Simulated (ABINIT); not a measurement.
# GaAs (F-43m) in ABINIT: a series of runs, part 2 of 2

ABINIT 10.8.3 (patched build). Earlier steps stand in the parts before.

## Step 3: Band structure, LDA, spin-orbit coupling, no magnetisation

The input, run.abi:

```
ndtset 2

pp_dirpath "./"
pseudos "As.LDA_PW-JTH_sp.xml, Ga.LDA_PW-JTH.xml"

acell 3*1.0 Angstrom
rprim
     0.0000000000     2.8268500000     2.8268500000
     2.8268500000     0.0000000000     2.8268500000
     2.8268500000     2.8268500000     0.0000000000
ntypat 2
znucl 33 31
natom 2
typat 1 2
xred
     0.7500000000     0.7500000000     0.7500000000
     0.0000000000     0.0000000000     0.0000000000

ecut 17.0
pawecutdg 34.0

ixc 7

occopt 3
tsmear 0.00183747

nspinor 2
nspden 1
pawspnorb 1

nstep 100

iomode 3
prtwf 0
prteig 0
prtebands 0
enunit 1
prtden1 1
prtvha1 1
prtvclmb1 1
prtpot1 1

kptopt1 4
ngkpt1 8 8 8
nshiftk1 1
shiftk1 0.0 0.0 0.0
nband1 26
tolvrs1 1.0e-9

iscf2 -2
getden2 1
nband2 34
nbdbuf2 2
tolwfr2 1.0e-12
kptopt2 -9
ndivsm2 8
prteig2 1
kptbounds2
     0.0000000000     0.0000000000     0.0000000000
     0.5000000000     0.0000000000     0.5000000000
     0.5000000000     0.2500000000     0.7500000000
     0.3750000000     0.3750000000     0.7500000000
     0.0000000000     0.0000000000     0.0000000000
     0.5000000000     0.5000000000     0.5000000000
     0.6250000000     0.2500000000     0.6250000000
     0.5000000000     0.2500000000     0.7500000000
     0.5000000000     0.5000000000     0.5000000000
     0.3750000000     0.3750000000     0.7500000000
```

Potentials or basis: JTH PAW LDA v2.0 sp.

Started as:

```
abinit run.abi > log 2>&1
```

run.abo:

```text
.Version 10.8.3 of ABINIT
 DATASET    1 : space group F2 3 (#196); Bravais cF (face-center cubic)
================================================================================
 Values of the parameters that define the memory need for DATASET  1.
     intxc =       0    ionmov =       0      iscf =      17    lmnmax =      18
     lnmax =       6     mgfft =      30  mpssoang =       3    mqgrid =    3001
     natom =       2  nloc_mem =       2    nspden =       1   nspinor =       2
    nsppol =       1      nsym =      12    n1xccc =       1    ntypat =       2
    occopt =       3   xclevel =       1
       mpw =        1036          nfft =       27000          nkpt =          52
 PAW method is used; the additional fine FFT grid is defined by:
   mgfftf=        40    nfftf =     64000
================================================================================
================================================================================

 DATASET    2 : space group F2 3 (#196); Bravais cF (face-center cubic)
================================================================================
 Values of the parameters that define the memory need for DATASET  2.
     intxc =       0    ionmov =       0      iscf =      -2    lmnmax =      18
     lnmax =       6     mgfft =      30  mpssoang =       3    mqgrid =    3001
     natom =       2  nloc_mem =       2    nspden =       1   nspinor =       2
    nsppol =       1      nsym =      12    n1xccc =       1    ntypat =       2
    occopt =       3   xclevel =       1
       mpw =        1036          nfft =       27000          nkpt =         139
 PAW method is used; the additional fine FFT grid is defined by:
   mgfftf=        40    nfftf =     64000
================================================================================
================================================================================

--------------------------------------------------------------------------------
------------- Echo of variables that govern the present computation ------------
--------------------------------------------------------------------------------
 -outvars: echo values of preprocessed input variables --------
            acell      1.8897261259E+00  1.8897261259E+00  1.8897261259E+00 Bohr
              amu      7.49215900E+01  6.97230000E+01
             ecut      1.70000000E+01 Hartree
           enunit           1
           getden1          0
           getden2          1
             iscf1         17
             iscf2         -2
                       outvar_i_n : Printing only first  50 k-points.
              ixc           7
           jdtset        1    2
                       outvar_i_n : Printing only first  50 k-points.
           kptopt1          4
           kptopt2         -9
         kptrlatt        8    0    0      0    8    0      0    0    8
          kptrlen1     6.04375174E+01
          kptrlen2     3.00000000E+01
            natom           2
            nband1         26
            nband2         34
           nbdbuf1          0
           nbdbuf2          2
           ndtset           2
           ndivsm1          0
           ndivsm2          8
[... 1943 lines left out ...]
  9.79E-13  4.37E-13  6.31E-13  3.50E-13  1.61E-13  7.76E-13  4.33E-13  1.95E-13
  4.45E-13  6.56E-13  2.51E-13  4.05E-13  8.62E-13  1.94E-13  8.07E-13  3.03E-13
  4.51E-13  2.91E-13  3.16E-13  4.24E-13  2.90E-13  4.08E-13  9.14E-13  3.53E-13
  6.29E-13  1.71E-13  2.86E-13  6.55E-13  8.83E-13  4.92E-13  4.11E-13  4.23E-13
  1.16E-08  4.29E-09
 -4.9965E-01 -4.9830E-01 -4.9695E-01 -4.9655E-01 -4.8389E-01 -4.8149E-01
 -4.8010E-01 -4.8009E-01 -4.7960E-01 -4.7926E-01 -3.2055E-01 -3.2053E-01
 -1.8829E-01 -1.8648E-01 -8.5212E-02 -8.3053E-02 -2.4435E-02 -2.4365E-02
  1.2690E-01  1.2704E-01  2.2516E-01  2.2763E-01  3.4715E-01  3.4780E-01
  3.5482E-01  3.5492E-01  3.7252E-01  3.7627E-01  4.5194E-01  4.5227E-01
  5.7909E-01  5.7925E-01  6.3015E-01  6.3039E-01

--- !ResultsGS
iteration_state: {dtset: 2, }
comment   : Summary of ground state results
lattice_vectors:
- [  0.0000000,   5.3419723,   5.3419723, ]
- [  5.3419723,   0.0000000,   5.3419723, ]
- [  5.3419723,   5.3419723,   0.0000000, ]
lattice_lengths: [   7.55469,    7.55469,    7.55469, ]
lattice_angles: [ 60.000,  60.000,  60.000, ] # degrees, (23, 13, 12)
lattice_volume:   3.0488418E+02
convergence: {deltae:  0.000E+00, res2:  0.000E+00, residm:  9.991E-13, diffor:  0.000E+00, }
etotal    :  -8.58364761E+01
entropy   :   0.00000000E+00
fermie    :   6.70907886E-02
cartesian_stress_tensor: null
pressure_GPa: null
xred      :
- [  7.5000E-01,   7.5000E-01,   7.5000E-01, As]
- [  0.0000E+00,   0.0000E+00,   0.0000E+00, Ga]
cartesian_forces: null
force_length_stats: {min: null, max: null, mean: null, }
...

 Integrated electronic density in atomic spheres:
 ------------------------------------------------
 Atom  Sphere_radius  Integrated_density
    1        2.10392          2.77301452
    2        2.10359         11.09581771

================================================================================

 ----iterations are completed or convergence reached----

 Mean square residual over all n,k,spin=   50.959E-14; max=  99.907E-14
 reduced coordinates (array xred) for    2 atoms
       0.750000000000      0.750000000000      0.750000000000
       0.000000000000      0.000000000000      0.000000000000

 cartesian coordinates (angstrom) at end:
    1      4.24027500000000     4.24027500000000     4.24027500000000
    2      0.00000000000000     0.00000000000000     0.00000000000000
 length scales=  1.889726125908  1.889726125908  1.889726125908 bohr
              =  1.000000000000  1.000000000000  1.000000000000 angstroms
 Eigenvalues (   eV  ) for nkpt= 139  k points:
 kpt#   1, nband= 34, wtk=  1.00000, kpt=  0.0000  0.0000  0.0000 (reduced coord)
 -13.53911  -13.53911  -13.53911  -13.53911  -13.11250  -13.11250  -13.06037  -13.06037
 -13.06037  -13.06037  -11.18171  -11.18171    1.36946    1.36946    1.71353    1.71353
   1.71353    1.71353    1.89507    1.89507    5.17003    5.17003    5.37229    5.37229
   5.37229    5.37229    9.00633    9.00633   11.95006   11.95006   11.95006   11.95006
  13.13580   13.15721
 kpt#   2, nband= 34, wtk=  1.00000, kpt=  0.0217  0.0000  0.0217 (reduced coord)
 -13.53953  -13.53953  -13.53881  -13.53881  -13.11262  -13.11262  -13.06080  -13.06080
 -13.06006  -13.06006  -11.17425  -11.17425    1.24543    1.24543    1.53057    1.53057
   1.68591    1.68591    2.17675    2.17675    5.18029    5.18029    5.36855    5.36855
   5.40575    5.40575    9.05412    9.05412   11.76320   11.76320   11.95810   11.95810
  13.16069   13.16545
 kpt#   3, nband= 34, wtk=  1.00000, kpt=  0.0435  0.0000  0.0435 (reduced coord)
 -13.54026  -13.54026  -13.53849  -13.53849  -13.11302  -13.11302  -13.06132  -13.06132
 -13.05988  -13.05988  -11.15192  -11.15192    0.92171    0.92171    1.41018    1.41018
   1.60661    1.60661    2.54675    2.54675    5.15206    5.15206    5.41776    5.41776
   5.50346    5.50346    9.19223    9.19223   11.36467   11.36467   11.98211   11.98211
[... 803 lines left out ...]
   9.13367    9.13543   10.15140   10.21465   12.06342   12.07191   15.54949   15.55002
  16.44150   16.44323
 kpt# 138, nband= 34, wtk=  1.00000, kpt=  0.3839  0.3839  0.7321 (reduced coord)
 -13.59603  -13.55851  -13.52299  -13.51181  -13.16806  -13.10043  -13.06615  -13.06454
 -13.04972  -13.04160   -8.75376   -8.75291   -5.08929   -5.03825   -2.35527   -2.29456
  -0.60116   -0.59953    3.51473    3.51978    6.43581    6.51646    9.17417    9.19416
   9.42458    9.42468   10.06222   10.14184   12.13636   12.14515   15.76711   15.76880
  16.82372   16.82568
 kpt# 139, nband= 34, wtk=  1.00000, kpt=  0.3750  0.3750  0.7500 (reduced coord)
 -13.59611  -13.55935  -13.52264  -13.51191  -13.16731  -13.10188  -13.06422  -13.06403
 -13.05049  -13.04131   -8.72261   -8.72207   -5.12352   -5.07431   -2.31874   -2.25999
  -0.66490   -0.66301    3.45322    3.45694    6.12690    6.19424    9.44656    9.46409
   9.65525    9.65783   10.13686   10.23885   12.29792   12.30682   15.75771   15.76226
  17.14720   17.15386

== END DATASET(S) ==============================================================
================================================================================

 -outvars: echo values of variables after computation  --------
            acell      1.8897261259E+00  1.8897261259E+00  1.8897261259E+00 Bohr
           etotal1    -8.5836476116E+01
            fcart1    -0.0000000000E+00 -9.4510220398E-30  3.1503406799E-30
                      -0.0000000000E+00  9.4510220398E-30 -3.1503406799E-30
            rprim      0.0000000000E+00  2.8268500000E+00  2.8268500000E+00
                       2.8268500000E+00  0.0000000000E+00  2.8268500000E+00
                       2.8268500000E+00  2.8268500000E+00  0.0000000000E+00
           strten1     6.3481294522E-05  6.3481294522E-05  6.3481294522E-05
                       0.0000000000E+00  0.0000000000E+00  0.0000000000E+00
           xangst      4.2402750000E+00  4.2402750000E+00  4.2402750000E+00
                       0.0000000000E+00  0.0000000000E+00  0.0000000000E+00
             xred      7.5000000000E-01  7.5000000000E-01  7.5000000000E-01
                       0.0000000000E+00  0.0000000000E+00  0.0000000000E+00
 Calculation completed.
```

Results:

* Free energy: -2335.7295 eV
* Pressure: -1.9 GPa
* Band gap on the k mesh: 0.18 eV, direct
* Band gap along the path: 0.18 eV, direct
* Valence electrons inside the program's atomic spheres: As 2.77; Ga 11.10

Levels at the corners of the path, in eV from the valence-band top:
```tsv
point	band 14	band 15	band 16	band 17	band 18	band 19	band 20	band 21	band 22	band 23
Γ	-0.34	0.00	0.00	0.00	0.00	0.18	0.18	3.46	3.46	3.66
X	-7.00	-2.84	-2.84	-2.76	-2.76	1.23	1.23	1.44	1.44	9.93
W	-6.79	-3.74	-3.61	-3.50	-3.46	4.31	4.52	4.53	4.57	5.16
K	-6.79	-4.03	-3.97	-2.38	-2.38	1.74	1.74	4.41	4.48	7.73
Γ	-0.34	0.00	0.00	0.00	0.00	0.18	0.18	3.46	3.46	3.66
L	-6.81	-1.36	-1.36	-1.15	-1.15	0.73	0.73	4.45	4.45	4.55
U	-6.79	-4.03	-3.97	-2.38	-2.38	1.74	1.74	4.41	4.48	7.73
W	-6.79	-3.74	-3.61	-3.50	-3.46	4.31	4.52	4.53	4.57	5.16
L	-6.81	-1.36	-1.36	-1.15	-1.15	0.73	0.73	4.45	4.45	4.55
K	-6.79	-4.03	-3.97	-2.38	-2.38	1.74	1.74	4.41	4.48	7.73
```

Caveat: this set keeps more shells in the core, which shifts pressures and gaps.

## Step 4: Equation of state, RPBE

The input, run.abi:

```
# Datasets: one volume each
ndtset 7
getwfk -1
scalecart1 3*0.9795861087
scalecart2 3*0.9864848297
scalecart3 3*0.9932883884
scalecart4 3*1.0000000000
scalecart5 3*1.0066227096
scalecart6 3*1.0131594038
scalecart7 3*1.0196128224

# Pseudopotentials
pp_dirpath "./"
pseudos "As.GGA_PBE-JTH.xml, Ga.GGA_PBE-JTH.xml"

# Structure
acell 7.55468967 7.55468967 7.55468967
rprim
     0.0000000000     0.7071067812     0.7071067812
     0.7071067812     0.0000000000     0.7071067812
     0.7071067812     0.7071067812     0.0000000000
ntypat 2
znucl 33 31
natom 2
typat 1 2
xred
     0.7500000000     0.7500000000     0.7500000000
     0.0000000000     0.0000000000     0.0000000000

# Plane-wave basis
ecut 462.593566 eV
pawecutdg 34.0

# k points
kptopt 1
ngkpt 8 8 8
nshiftk 1
shiftk 0.0 0.0 0.0

# Exchange and correlation
ixc 15

# Bands and occupations
nband 18
occopt 3
tsmear 0.00183747

# SCF cycle
nstep 100
tolvrs 1.0e-9

# Output
iomode 3
prtwf 1
prtden 0
prteig 0
prtebands 0
enunit 2
```

Potentials or basis: JTH PAW PBE v2.0.

Started as:

```
abinit run.abi > log 2>&1
```

Hardware: 1 thread of Arm Neoverse V2, shared host.

Results (log left out):

```
Equilibrium volume : 24.48 Å³/atom (rough: see the caveat)
Bulk modulus       : 55 GPa (rough)
```

Energy against volume, from the lowest point:
| volume (Å³/atom) | energy (meV/atom) |
| --- | --- |
| 21.234 | 94.62 |
| 21.686 | 66.72 |
| 22.138 | 44.36 |
| 22.590 | 27.02 |
| 23.041 | 14.16 |
| 23.493 | 5.23 |
| 23.945 | 0.00 |

Caveat: pressures at fixed basis lie under the slope of the energies; the minimum lies near or beyond the end of the volumes run; the PAW data sets were made with another functional, which shifts forces and pressure a little.

## Step 5: Band structure, rPW86PBE

The input, run.abi:

```
# Datasets: ground state, then fixed potential
ndtset 2

# Pseudopotentials
pp_dirpath "./"
pseudos "As.GGA_PBE-JTH.xml, Ga.GGA_PBE-JTH.xml"

# Structure
acell 7.55468967 7.55468967 7.55468967
rprim
     0.0000000000     0.7071067812     0.7071067812
     0.7071067812     0.0000000000     0.7071067812
     0.7071067812     0.7071067812     0.0000000000
ntypat 2
znucl 33 31
natom 2
typat 1 2
xred
     0.7500000000     0.7500000000     0.7500000000
     0.0000000000     0.0000000000     0.0000000000

# Plane-wave basis
ecut 17.0
pawecutdg 34.0

# Exchange and correlation
ixc -144130

# Bands and occupations
occopt 3
tsmear 0.00183747

# SCF cycle
nstep 100

# Output
iomode 3
prtwf 0
prteig 0
prtebands 0
enunit 1
prtden1 1
prtvha1 1
prtvclmb1 1
prtpot1 1

# Dataset 1
kptopt1 1
ngkpt1 8 8 8
nshiftk1 1
shiftk1 0.0 0.0 0.0
nband1 18
tolvrs1 1.0e-9

# Dataset 2: bands along G-X-W-K-G-L-U-W-L-K
iscf2 -2
getden2 1
nband2 22
nbdbuf2 2
tolwfr2 1.0e-12
kptopt2 -9
ndivsm2 5
prteig2 1
prtvol2 -3
kptbounds2
     0.0000000000     0.0000000000     0.0000000000
     0.5000000000     0.0000000000     0.5000000000
     0.5000000000     0.2500000000     0.7500000000
     0.3750000000     0.3750000000     0.7500000000
     0.0000000000     0.0000000000     0.0000000000
     0.5000000000     0.5000000000     0.5000000000
     0.6250000000     0.2500000000     0.6250000000
     0.5000000000     0.2500000000     0.7500000000
     0.5000000000     0.5000000000     0.5000000000
     0.3750000000     0.3750000000     0.7500000000
```

Started as:

```
abinit run.abi > log 2>&1
```

Hardware: 1 thread of Arm Neoverse V2, shared host.

The run converged. Its results:

- Free energy: -5251.2806 eV
- Pressure: 6.1 GPa
- Band gap on the k mesh: 0.34 eV, direct
- Band gap along the path: 0.34 eV, direct
- Valence electrons inside the program's atomic spheres: As 12.75; Ga 11.10

Levels at the corners of the path, in eV from the valence-band top:
```
point  band 11  band 12  band 13  band 14  band 15  band 16  band 17  band 18
    Γ   -12.78     0.00     0.00     0.00     0.34     3.75     3.75     3.75
    X   -10.30    -6.86    -2.66    -2.66     1.51     1.67    10.11    10.11
    W   -10.24    -6.68    -3.50    -3.31     4.56     4.77     5.40     6.09
    K   -10.33    -6.67    -3.82    -2.24     1.98     4.64     7.92     8.06
    Γ   -12.78     0.00     0.00     0.00     0.34     3.75     3.75     3.75
    L   -11.03    -6.65    -1.14    -1.14     0.93     4.69     4.69     7.79
    U   -10.33    -6.67    -3.82    -2.24     1.98     4.64     7.92     8.06
    W   -10.24    -6.68    -3.50    -3.31     4.56     4.77     5.40     6.09
    L   -11.03    -6.65    -1.14    -1.14     0.93     4.69     4.69     7.79
    K   -10.33    -6.67    -3.82    -2.24     1.98     4.64     7.92     8.06
```

Caveat: the PAW data sets were made with another functional, which shifts forces and pressure a little.

## Step 6: Summary

```csv
task,level,potentials or basis,spin,cutoff (eV),fine-grid cutoff,gap on the mesh (eV),pressure (GPa)
band structure,LDA,PseudoDojo NC SR LDA v0.4.1 standard,off,1088,-,0.28,-2.1
band structure,LDA,JTH PAW LDA v2.0 sp,"SOC, no magnetisation",463,925.187 eV,0.18,-1.9
equation of state,RPBE,JTH PAW PBE v2.0,off,463,925.187 eV,-,-
band structure,rPW86PBE,JTH PAW PBE v2.0,off,463,925.187 eV,0.34,6.1
```

Alike in all rows: cell as given; k mesh 8 × 8 × 8; smearing fermi-dirac 0.05 eV.

Caveats: the PAW data sets were made with another functional, which shifts forces and pressure a little (some runs); this set keeps more shells in the core, which shifts pressures and gaps (some runs); pressures at fixed basis lie under the slope of the energies (some runs); the minimum lies near or beyond the end of the volumes run (some runs).

Absolute energies hang on the potentials; compare differences alone.

## Step 7: Against experiment

Step 2. Measured gap of GaAs: 1.412 eV (direct; 300 K; “Evidence of valence band perturbations in GaAsN/GaAs(001): A combined variable-angle spectroscopic ellipsometry and modulated photoreflectance investigation”, 2008, arxiv:0805.2212). This calculation gives 0.28 eV (-1.13 eV). So large a miss can be the level of theory's own, or it may mean another phase, state or a wrong row. 3 values of this kind are on record (1.412 to 1.51 eV); this one was drawn at random among those near their median, those with a stated uncertainty first. Spin-orbit coupling on As, Ga is left out. The value is that of LDA, without temperature or zero-point motion. Semilocal functionals fall short of measured gaps as a rule.

Step 3. A measured gap of GaAs is 1.412 eV (direct; 300 K; “Evidence of valence band perturbations in GaAsN/GaAs(001): A combined variable-angle spectroscopic ellipsometry and modulated photoreflectance investigation”, 2008, arxiv:0805.2212); the calculated 0.18 eV misses it by -1.23 eV. So large a miss can be the level of theory's own, or it may mean another phase, state or a wrong row. 3 values of this kind are on record (1.412 to 1.51 eV); this one was drawn at random among those near their median, those with a stated uncertainty first. The value is that of LDA, without temperature or zero-point motion. Semilocal functionals fall short of measured gaps as a rule.

Step 5. Measured gap of GaAs: 1.418 eV (direct; 300 K; “Evidence of valence band perturbations in GaAsN/GaAs(001): A combined variable-angle spectroscopic ellipsometry and modulated photoreflectance investigation”, 2008, arxiv:0805.2212). This calculation gives 0.34 eV (-1.08 eV). So large a miss can be the level of theory's own, or it may mean another phase, state or a wrong row. 3 values of this kind are on record (1.412 to 1.51 eV); this one was drawn at random among those near their median, those with a stated uncertainty first. Spin-orbit coupling on As, Ga is left out. The value is that of rPW86PBE, without temperature or zero-point motion.
